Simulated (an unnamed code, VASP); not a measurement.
## Ga35CN36 (C_Ga) in two plane-wave programs

Wanted: the spread between two codes on one cell, functional and k mesh. The cell is taken from a series of runs on this material, whose earlier steps may have relaxed, scaled, displaced or heated it; both programs get it as it stands.

Main program and level: unnamed code; plane waves, with VASP 6.6.1 beside it; r2SCAN.

## Step 1: The structure

The cell holds 72 atoms: 35 Ga, 36 N and 1 C. Its edges and angles: a = 9.550 Å, b = 9.550 Å, c = 10.368 Å, α = 90.0°, β = 90.0°, γ = 120.0°. It derives from GaN (GaN (P6_3mc)). Nearest the centre at fractional (0.444, 0.556, 0.500): C72 at 0.77 Å, N40 at 1.97 Å, N56 at 2.05 Å, N52 at 2.06 Å, N55 at 2.49 Å, Ga33 at 3.10 Å, Ga29 at 3.10 Å, Ga14 at 3.14 Å. The cell carries charge −1.

Coordinates:

```cif
data_structure
_symmetry_space_group_name_H-M 'P 1'
_symmetry_Int_Tables_number 1
_cell_length_a 9.5498
_cell_length_b 9.5498
_cell_length_c 10.3677
_cell_angle_alpha 90.000
_cell_angle_beta 90.000
_cell_angle_gamma 120.000
_cell_volume 818.84
loop_
_atom_site_label
_atom_site_type_symbol
_atom_site_fract_x
_atom_site_fract_y
_atom_site_fract_z
_atom_site_occupancy
Ga1 Ga 0.22416 0.11136 0.24951 1
Ga2 Ga 0.10457 0.20733 0.50399 1
Ga3 Ga 0.22536 0.11253 0.75005 1
Ga4 Ga 0.10997 0.22077 0.99914 1
Ga5 Ga 0.22840 0.44782 0.22642 1
Ga6 Ga 0.10439 0.56541 0.50392 1
Ga7 Ga 0.22612 0.44646 0.75201 1
Ga8 Ga 0.10980 0.55715 0.99903 1
Ga9 Ga 0.22411 0.77968 0.24947 1
Ga10 Ga 0.11058 0.88931 0.50033 1
Ga11 Ga 0.22530 0.77964 0.75007 1
Ga12 Ga 0.11120 0.88959 0.99951 1
Ga13 Ga 0.55546 0.11100 0.25225 1
Ga14 Ga 0.44820 0.22837 0.49878 1
Ga15 Ga 0.55572 0.11121 0.74920 1
Ga16 Ga 0.44612 0.22243 0.00110 1
Ga17 Ga 0.55601 0.44558 0.24945 1
Ga18 Ga 0.55765 0.44475 0.75031 1
Ga19 Ga 0.44867 0.55829 0.98072 1
Ga20 Ga 0.55580 0.77627 0.24993 1
Ga21 Ga 0.44808 0.88736 0.49897 1
Ga22 Ga 0.55769 0.77984 0.75078 1
Ga23 Ga 0.44605 0.89150 0.00141 1
Ga24 Ga 0.88845 0.11030 0.25088 1
Ga25 Ga 0.77616 0.22161 0.49989 1
Ga26 Ga 0.88868 0.11064 0.74988 1
Ga27 Ga 0.77789 0.22268 0.99966 1
Ga28 Ga 0.88869 0.44449 0.25078 1
Ga29 Ga 0.76857 0.55422 0.49798 1
Ga30 Ga 0.88864 0.44446 0.74969 1
Ga31 Ga 0.77932 0.55618 0.00109 1
Ga32 Ga 0.88954 0.77784 0.25060 1
Ga33 Ga 0.76848 0.88087 0.49853 1
Ga34 Ga 0.88846 0.77738 0.74908 1
Ga35 Ga 0.77924 0.89050 0.00126 1
N36 N 0.22302 0.11115 0.43809 1
N37 N 0.11101 0.22071 0.18845 1
N38 N 0.22302 0.11182 0.93801 1
N39 N 0.11224 0.22333 0.68866 1
N40 N 0.22571 0.44856 0.42445 1
N41 N 0.11114 0.55737 0.18813 1
N42 N 0.21511 0.44163 0.94362 1
N43 N 0.11226 0.55568 0.68832 1
N44 N 0.22299 0.77989 0.43807 1
N45 N 0.11182 0.88933 0.18815 1
N46 N 0.22302 0.77921 0.93801 1
N47 N 0.11226 0.88952 0.68851 1
N48 N 0.55481 0.11087 0.43969 1
N49 N 0.44408 0.22044 0.18779 1
N50 N 0.55638 0.11202 0.93756 1
N51 N 0.44562 0.22247 0.68771 1
N52 N 0.55945 0.43735 0.43053 1
N53 N 0.44934 0.55788 0.17811 1
N54 N 0.56132 0.44057 0.94152 1
N55 N 0.44824 0.55757 0.73979 1
N56 N 0.55883 0.78798 0.43162 1
N57 N 0.44425 0.88997 0.18822 1
N58 N 0.56128 0.78877 0.94184 1
N59 N 0.44559 0.88984 0.68786 1
N60 N 0.89037 0.11255 0.43905 1
N61 N 0.77842 0.22235 0.18857 1
N62 N 0.88947 0.11188 0.93781 1
N63 N 0.77875 0.22255 0.68835 1
N64 N 0.89082 0.44460 0.43884 1
N65 N 0.78127 0.55720 0.18803 1
N66 N 0.88940 0.44491 0.93762 1
N67 N 0.77981 0.55594 0.68694 1
N68 N 0.88975 0.77833 0.43862 1
N69 N 0.78094 0.89006 0.18830 1
N70 N 0.88954 0.77848 0.93769 1
N71 N 0.77976 0.89024 0.68746 1
C72 C 0.35186 0.50860 0.49045 1
```

## Step 2: VASP: single point, r2SCAN

A single point takes one fixed geometry, so differences don't come from the geometry; what else differs is listed under the comparison.

Lines of VASP's logs that name or quote its potential files are left out.

INCAR

```
SYSTEM = Ga35CN36
PREC = Accurate
ENCUT = 580
EDIFF = 1E-06
NELM = 120
ISMEAR = -1
SIGMA = 0.01
LREAL = Auto
ALGO = Normal
METAGGA = R2SCAN
LASPH = .TRUE.
NELECT = 640
NBANDS = 376
LORBIT = 11
LWAVE = .FALSE.
LCHARG = .FALSE.
ISIF = 2
ISYM = 0
GGA_COMPAT = .FALSE.
EFERMI = MIDGAP
LMIXTAU = .TRUE.
KPAR = 4
```

POSCAR

```
Ga35CN36
1.0
    9.5498176343      0.0000000000      0.0000000000
   -4.7749088171      8.2703846728      0.0000000000
    0.0000000000      0.0000000000     10.3676632292
Ga N C
35 36 1
Direct
    0.2241642103      0.1113600891      0.2495051181
    0.1045691245      0.2073347143      0.5039939177
    0.2253575370      0.1125301507      0.7500463372
    0.1099710239      0.2207661676      0.9991421816
    0.2284030289      0.4478191451      0.2264174395
    0.1043904149      0.5654078666      0.5039220989
    0.2261210391      0.4464584072      0.7520139778
    0.1098023650      0.5571540904      0.9990271679
    0.2241061111      0.7796764081      0.2494688134
    0.1105772063      0.8893109462      0.5003284330
    0.2253028575      0.7796407388      0.7500699080
    0.1111961580      0.8895903938      0.9995127264
    0.5554640023      0.1110035467      0.2522502927
    0.4481976257      0.2283703394      0.4987837215
    0.5557207556      0.1112130031      0.7492005733
    0.4461190225      0.2224263647      0.0011049076
    0.5560088083      0.4455848054      0.2494474846
    0.5576473061      0.4447481238      0.7503066824
    0.4486738125      0.5582917887      0.9807155656
    0.5557960594      0.7762681595      0.2499293444
    0.4480814983      0.8873613161      0.4989746029
    0.5576899634      0.7798400153      0.7507761082
    0.4460461862      0.8914974715      0.0014113406
    0.8884540211      0.1103044759      0.2508821284
    0.7761609604      0.2216145768      0.4998911225
    0.8886791108      0.1106381513      0.7498753485
    0.7778929374      0.2226759393      0.9996628697
    0.8886914489      0.4444864672      0.2507842627
    0.7685654879      0.5542233381      0.4979832026
    0.8886415217      0.4444571797      0.7496908375
    0.7793157939      0.5561798949      0.0010884159
    0.8895393160      0.7778424175      0.2506030269
    0.7684843816      0.8808711044      0.4985324735
    0.8884590284      0.7773840125      0.7490829463
    0.7792366763      0.8904996721      0.0012565032
    0.2230183577      0.1111520381      0.4380868033
    0.1110146580      0.2207138994      0.1884470571
    0.2230231422      0.1118199149      0.9380141617
    0.1122350552      0.2233271358      0.6886581905
    0.2257123968      0.4485557176      0.4244467191
    0.1111389732      0.5573742774      0.1881295562
    0.2151088515      0.4416285398      0.9436244266
    0.1122606926      0.5556827556      0.6883200826
    0.2229941469      0.7798851070      0.4380693559
    0.1118186347      0.8893296673      0.1881505452
    0.2230244763      0.7792060052      0.9380139853
    0.1122570855      0.8895224551      0.6885077050
    0.5548077505      0.1108749550      0.4396892299
    0.4440761326      0.2204434764      0.1877943918
    0.5563760676      0.1120201728      0.9375557973
    0.4456190495      0.2224695608      0.6877079634
    0.5594456284      0.4373484428      0.4305298724
    0.4493379267      0.5578815472      0.1781075509
    0.5613179849      0.4405660961      0.9415222004
    0.4482442521      0.5575704076      0.7397860264
    0.5588313711      0.7879821734      0.4316236813
    0.4442458375      0.8899708814      0.1882219603
    0.5612816398      0.7887662676      0.9418406241
    0.4455871577      0.8898432078      0.6878565847
    0.8903695850      0.1125481438      0.4390525751
    0.7784170040      0.2223480463      0.1885661005
    0.8894734103      0.1118848631      0.9378086501
    0.7787532430      0.2225500472      0.6883496233
    0.8908239036      0.4445951572      0.4388417885
    0.7812668333      0.5572008457      0.1880304552
    0.8893970893      0.4449090619      0.9376174825
    0.7798093178      0.5559365847      0.6869377726
    0.8897541954      0.7783328755      0.4386169164
    0.7809422928      0.8900568207      0.1882994687
    0.8895363092      0.7784841599      0.9376870960
    0.7797559554      0.8902355708      0.6874609272
    0.3518638009      0.5085978688      0.4904478204
```

KPOINTS

```
Points of the shifted mesh
8
Reciprocal
 0.2500000000  0.2500000000  0.2500000000 1
 0.2500000000  0.2500000000  0.7500000000 1
 0.2500000000  0.7500000000  0.2500000000 1
 0.2500000000  0.7500000000  0.7500000000 1
 0.7500000000  0.2500000000  0.2500000000 1
 0.7500000000  0.2500000000  0.7500000000 1
 0.7500000000  0.7500000000  0.2500000000 1
 0.7500000000  0.7500000000  0.7500000000 1
```

Potentials, in the order of the species: Ga_d, N and C (PBE family, release 64).

Run with:

```bash
$ mpirun -np 8 vasp_std
```

Numbers of over 12 decimals in the logs are rounded to 6 here.

The log of the run:

```text
[banner, memory and clock lines left out]
running    8 mpi-ranks, on    1 nodes
[...]
|                                                                             |
|           W    W    AA    RRRRR   N    N  II  N    N   GGGG   !!!           |
|           W    W   A  A   R    R  NN   N  II  NN   N  G    G  !!!           |
|           W    W  A    A  R    R  N N  N  II  N N  N  G       !!!           |
|           W WW W  AAAAAA  RRRRR   N  N N  II  N  N N  G  GGG   !            |
|           WW  WW  A    A  R   R   N   NN  II  N   NN  G    G                |
|           W    W  A    A  R    R  N    N  II  N    N   GGGG   !!!           |
|                                                                             |
|     For optimal performance we recommend to set                             |
|       NCORE = 2 up to number-of-cores-per-socket                            |
|     NCORE specifies how many cores store one orbital (NPAR=cpu/NCORE).      |
|     This setting can greatly improve the performance of VASP for DFT.       |
[...]
DAV:   5    -0.951654522465E+03   -0.64710E+02   -0.63995E+02 10320   0.490E+01BRMIX: very serious problems
 the old and the new charge density differ
 old charge density:   639.00000 new  639.99999
BRMIX: very serious problems
 the old and the new charge density differ
 old charge density:   639.00000 new  639.99999
BRMIX: very serious problems
 the old and the new charge density differ
 old charge density:   639.00000 new  639.99999
BRMIX: very serious problems
 the old and the new charge density differ
 old charge density:   639.00000 new  639.99999
    0.441E+01
DAV:   6    -0.827103531003E+03    0.12455E+03   -0.24093E+02  9736   0.600E+01    0.143E+01
DAV:   7    -0.775949802573E+03    0.51154E+02   -0.57468E+01  6952   0.179E+01    0.103E+01
DAV:   8    -0.813515988649E+03   -0.37566E+02   -0.22788E+01  6960   0.366E+01    0.510E+00
DAV:   9    -0.766530527634E+03    0.46985E+02   -0.11365E+01  6640   0.132E+01    0.427E+00
[...]
DAV:  23    -0.772587723666E+03   -0.57650E-05   -0.27386E-06  4456   0.161E-02    0.301E-03
DAV:  24    -0.772587730592E+03   -0.69259E-05   -0.28782E-06  4640   0.913E-03    0.122E-03
DAV:  25    -0.772587731260E+03   -0.66862E-06   -0.72103E-07  3584   0.439E-03
   1 F= -.77258773E+03 E0= -.77258773E+03  d E =0.000000E+00
```

OUTCAR, selected parts (step 2):

```text
 POSITION                                       TOTAL-FORCE (eV/Angst)
 -----------------------------------------------------------------------------------
      1.60899      0.92099      2.58679        -0.010611      0.000149     -0.012543
      0.00861      1.71474      5.22524        -0.000196     -0.031254      0.001519
      1.61480      0.93067      7.77623        -0.000349     -0.011441      0.010907
     -0.00394      1.82582     10.35877        -0.000665     -0.021720      0.009372
      0.04291      3.70364      2.34742        -0.002988     -0.007234     -0.014678
     -1.70286      4.67614      5.22449         0.014014      0.000870      0.000747
      0.02762      3.69238      7.79663        -0.038642     -0.014115      0.014749
     -1.61177      4.60788     10.35758         0.000139      0.002786      0.007735
     -1.58271      6.44822      2.58641         0.002883      0.012435      0.002792
     -3.19039      7.35494      5.18724         0.010059     -0.022026      0.005326
     -1.57111      6.44793      7.77647        -0.007326      0.009056      0.002929
     -3.18581      7.35725     10.36261         0.008947     -0.009278      0.009719
      4.77455      0.91804      2.61525         0.000153      0.009031      0.017798
      3.18976      1.88871      5.17122         0.027109     -0.028814      0.004948
[...]
-----------------------------------------------------------------------------------
    total drift:                                0.016720      0.027063     -0.089994

  FREE ENERGIE OF THE ION-ELECTRON SYSTEM (eV)
  ---------------------------------------------------
  free  energy   TOTEN  =      -772.5877312602 eV

  energy  without entropy=     -772.5877312602  energy(sigma->0) =     -772.58773126

[... 1 further part left out ...]
```

The run ends at a pressure of 4.64 GPa, with forces up to 0.23 eV/Å.

## Step 3: unnamed code: single point, r2SCAN

The unnamed code runs on its PAW soft_1 files.

The same cell, functional, mesh and smearing now go to the unnamed code.

input.yaml

```yaml
crystal:
  checkpoint: "../qm1.relax.run"
  host: checkpoint
total_charge: -1
basis:
  ecutwfc: 500
  xc_grid: 2
hamiltonian:
  xc: r2scan
  pseudopotentials: { kind: paw, paw: { folder: soft_1 } }
kpoints:
  mp_grid: { grid: [2, 2, 2], shift: [0.5, 0.5, 0.5] }
scf:
  occupations: { method: fermi_dirac, width: 0.01 }
  max_iter: 100
output:
  forces: true
  eigenvalues: true
  charged_corrections:
    epsilon: [5.83, 5.83, 6.02]
    static_epsilon: [10.1, 10.1, 11.19]
    defect_position: [0.444444, 0.555556, 0.499553]
  eigenstates: { localisation: true }
  populations: true
  band_densities: [{ bands: [v1, v1] }, { bands: [c1, c1] }]
  write_density: true
  write_potential: true
  volumetric_format: npy
checkpoint:
  read: "../qm1.relax.run"
  write: "../qm1.point.run"
  compress: false
  write_wavefunctions: false
  write_every: 100000
```

Run with:

```bash
$ dft run input.yaml --threads 8 --pin off --max-ram 15073MiB --backend cpu --events-out ev --progress --plain --runs-dir out
```

The log of the run:

```text
crystal.checkpoint: the structure is that of <dir>, a `relax` run, at its step 17: its result, under r2scan at a charge of -1 e; 72 atoms read, 0 with a starting moment; crystal.structure_sha256 for this input is
Engine: dft, aarch64-unknown-linux-gnu
Pseudopotentials: kind: paw
Pseudopotential: Ga, paw, valence charge 13, recommended cutoff 500 eV (meta_gga), soft_1/Ga.paw
Pseudopotential: N, paw, valence charge 5, recommended cutoff 500 eV (meta_gga), soft_1/N.paw
Pseudopotential: C, paw, valence charge 4, recommended cutoff 500 eV (meta_gga), soft_1/C.paw
Functional definition: r2SCAN
  parameter k0 = 0.174
  parameter k1 = 0.065
  parameter a1 = 4.9479
  exchange = r2scan_x(k0 = k0, k1 = k1, a1 = a1)
  correlation = r2scan_c
Crystal: 72 atoms, lattice volume = 818.845 Å³
Basis set: ecut = 500 eV, 20899 PW (Γ), exchange–correlation on 144×144×160 points (8 copies of the dense FFT grid, shifted against one another)
Bands: 392, of which v1, the nominal top of the filled ones, is band 320 counted from 1 (319 counted from 0)
Symmetry: 1 space group operations
Space group: P1 (ITA 1), of the structure as read, at distance tolerance 9.4e-5 Å
k-points: 4 of 8 (time reversal used)
Non-local potential: Ga, projectors of the file, l = 0: 2, l = 1: 2, l = 2: 3, l = 3: 1
Non-local potential: N, projectors of the file, l = 0: 2, l = 1: 2, l = 2: 1
Non-local potential: C, projectors of the file, l = 0: 2, l = 1: 2, l = 2: 1
PAW form: soft (Blöchl's): semilocal exchange-correlation on the pseudo side does not see the compensation charge
PAW frozen core: Ga, regenerated for the run's functional (the file was generated under x = pbe(κ = 0.804, μ = 0.219515), c = pbe(β = 0.066725))
PAW frozen core: N, regenerated for the run's functional (the file was generated under x = pbe(κ = 0.804, μ = 0.219515), c = pbe(β = 0.066725))
PAW frozen core: C, regenerated for the run's functional (the file was generated under x = pbe(κ = 0.804, μ = 0.219515), c = pbe(β = 0.066725))
PAW one-centre angular grid: Ga, 590 points (default); XC on 160 Gauss nodes
PAW one-centre angular grid: N, 302 points (default); XC on 160 Gauss nodes
PAW one-centre angular grid: C, 302 points (default); XC on 219 of its mesh's 2255 points in the sphere
Initial density: read from a saved state, or passed on in memory by an earlier SCF of this step, an earlier step, the calling program or the single point that the run made first
Stability of the state it starts from, as read at its close in the unpolarized treatment: not read negative (Ritz values of 1 − χ₀K, real part plus size of imaginary part, from 1.0 to 1.6, by its mixing steps under no symmetry)
Initial wavefunctions: pseudopotential atomic-orbital guess — the wavefunctions supplied were not used: k-point sampling differs
Functional: x = r2scan, c = r2scan; τ floored in thin density (d = 2e-4 eV/Å³)
iter 1 solved again at ethr=6.20e-6 eV; its pass at ethr=3.10e-3 eV (dr2=3.97e-2 eV) is discarded
SCF iter   1: F=—  HF=-146792.458957 eV  |F-HF|=—  |Δ(HF+E_count)|=         —  Δρ=2.71e-3  dr2=4.06e-2  dr2_τ=2.56e-3  ethr=6.20e-6  ⟨swp⟩=3.0  Hψ=9111  notcnv=0
preconditioner: auto → Resta (q_TF=auto, 2.619 Å⁻¹)  ε∞=4.6  [insulator: Δε(μ)=2.122 eV  Ē_g=17.411 eV  σ=0.010 eV  W_gap=1.00  n_scr=236 (ndim 8)  ℏωp=32.8 eV  f_vac=0.011  D(μ)=0.00/eV (n_scr^D=0)  ε∞_Penn≈4.6]
SCF iter   2: F=—  HF=-146792.454137 eV  |F-HF|=—  |Δ(HF+E_count)|=   4.82e-3  Δρ=1.34e-3  dr2=6.04e-3  dr2_τ=7.27e-4  ethr=6.20e-6  ⟨swp⟩=2.5  Hψ=3138  notcnv=0
SCF iter   3: F=—  HF=-146792.454773 eV  |F-HF|=—  |Δ(HF+E_count)|=   6.36e-4  Δρ=5.11e-4  dr2=1.23e-3  dr2_τ=1.06e-4  ethr=9.43e-7  ⟨swp⟩=2.0  Hψ=2718  notcnv=0
SCF iter   4: F=—  HF=-146792.455008 eV  |F-HF|=—  |Δ(HF+E_count)|=   2.35e-4  Δρ=1.23e-4  dr2=1.14e-4  dr2_τ=1.63e-5  ethr=1.92e-7  ⟨swp⟩=2.0  Hψ=2712  notcnv=0
SCF iter   5: F=—  HF=-146792.455003 eV  |F-HF|=—  |Δ(HF+E_count)|=   4.89e-6  Δρ=5.01e-5  dr2=1.33e-5  dr2_τ=6.84e-7  ethr=1.79e-8  ⟨swp⟩=2.0  Hψ=2712  notcnv=0
SCF iter   6: F=—  HF=-146792.455519 eV  |F-HF|=—  |Δ(HF+E_count)|=   5.16e-4  Δρ=1.29e-5  dr2=1.32e-6  dr2_τ=1.66e-7  ethr=2.08e-9  ⟨swp⟩=2.0  Hψ=2848  notcnv=0
SCF iter   7: F=—  HF=-146792.455519 eV  |F-HF|=—  |Δ(HF+E_count)|=   2.34e-7  Δρ=4.38e-6  dr2=1.20e-7  dr2_τ=1.23e-8  ethr=2.07e-10  ⟨swp⟩=2.0  Hψ=2848  notcnv=0
SCF iter   8: F=-146792.455519 eV  HF=-146792.455519 eV  |F-HF|=5.82e-11  |Δ(HF+E_count)|=   1.19e-8  Δρ=1.38e-6  dr2=1.22e-8  dr2_τ=1.39e-9  ethr=1.56e-11  ⟨swp⟩=8.2  Hψ=9571  notcnv=0
SCF 1 converged in 8 iterations: F = -146792.455519 eV  dr2 = 1.22e-8
  greatest PAW one-centre occupation: 0.995 electrons in one spin orbital (limit 2), on the Ga atom at site 37 (counted from 0), in its partial waves of l = 2
SCF converged after 8 iterations
Free energy (F): -146792.455519 eV
[...]
k-point 3: bands = [... 316 lower, 9.1209, 9.4524, 9.7391, 10.4083, 12.5854, 12.7297, 12.9281, 13.8717, ... 68 higher]
--- Löwdin populations: 72 sites ---
  site symbol       q [e]
     0     Ga     12.1565
     1     Ga     12.1434
     2      N      5.8271
     3      N      5.8301
     4     Ga     12.1570
     5     Ga     12.1617
     6      N      5.8265
     7      N      5.8234
     8     Ga     12.1503
     9     Ga     12.1431
    10      N      5.4196
    11      N      5.8305
    12     Ga     12.1651
    13     Ga     12.1613
    14      N      5.8424
    15      N      5.8239
    16     Ga     12.1565
    17     Ga     12.1624
    18      N      5.8274
    19      N      5.8279
    20     Ga     12.1572
    21     Ga     12.1603
    22      N      5.8265
    23      N      5.8272
[...]
64     Ga     12.1598
    65     Ga     12.1611
    66      N      5.8280
    67      N      5.8297
    68     Ga     12.1567
    69     Ga     12.1603
    70      N      5.8262
    71      N      5.8260
  spilling = 0.001912 (of n_electrons = 640.000000)
--- Band densities, each state counted as filled ---
  window                                       electrons  max residual (eV)  cut levels
  bands: [v1, v1]                               2.000000             3.5e-9           0
  bands: [c1, c1]                               2.000000             8.9e-5           0
```

Run time: 3.6 min. Hardware: 8 threads of Arm Neoverse N1, shared host; peak memory 7.3 GiB.

## Step 4: Side by side

Known differences besides the potentials themselves: VASP keeps PBE cores, the unnamed code makes them for the functional; the cutoff is 500 eV in the unnamed code and 580 eV in VASP (PREC = Accurate, projectors in real space). Total energies have different zeros and are not compared.

The two programs side by side:

```tsv
quantity	unnamed code	VASP	difference
gap on the k mesh (eV)	2.142	2.130	+0.013
```

Forces on 7 of the 72 atoms, those with the largest forces and the largest differences (eV/Å; atoms numbered as in POSCAR):

```tsv
atom	unnamed code x, y, z	VASP x, y, z
Ga20	-0.013, 0.028, 0.076	-0.008, 0.021, 0.056
Ga21	0.071, -0.042, -0.024	0.065, -0.039, -0.021
N40	0.110, -0.061, 0.143	-0.081, -0.165, -0.004
N55	-0.050, 0.003, 0.088	-0.049, 0.006, 0.065
N56	-0.046, 0.047, -0.057	-0.051, -0.025, -0.043
N60	0.056, 0.072, -0.003	0.042, 0.056, -0.002
C72	-0.038, 0.002, -0.096	0.186, 0.123, 0.069
```

The forces differ by 29 meV/Å r.m.s., which is 108.2 % of the r.m.s. force of 0.027 eV/Å (both taken over all components). A gap on the mesh is an upper bound, since the band edges may lie between its points. The cell carries a charge of -1 e against a uniform background, so its pressure also hangs on how the neutralising background is counted, and in a defect's cell a gap may be the spacing between its levels.

## Step 5: Outcome

| Item | Value |
| --- | --- |
| r.m.s. force difference (single point, r2SCAN) | 29 meV/Å |

**Reading.** The r.m.s. force difference is 29 meV/Å (single point, r2SCAN), beyond the 12 meV/Å picked in this series as the mark of a large difference. What causes the difference of the single point, r2SCAN pair stays open here. Such differences can come from data sets, numerical settings and the points named under the comparisons, not from the functional's error against experiment.

[Lines on the potential files, build, host, timing and source positions are cut from VASP's logs without a mark.]

[Logs are printed without paths, hosts, clocks, repeated set-up lines and the standing remarks that a program may print on its own settings, such as how far it seeks lower states.]

[Hosts, paths, dates, database ids (printed as entryN), source tags and the programs' standing remarks are cut or masked in the printed files.]

[VASP runs that did not converge can be left out without a line of their own.]
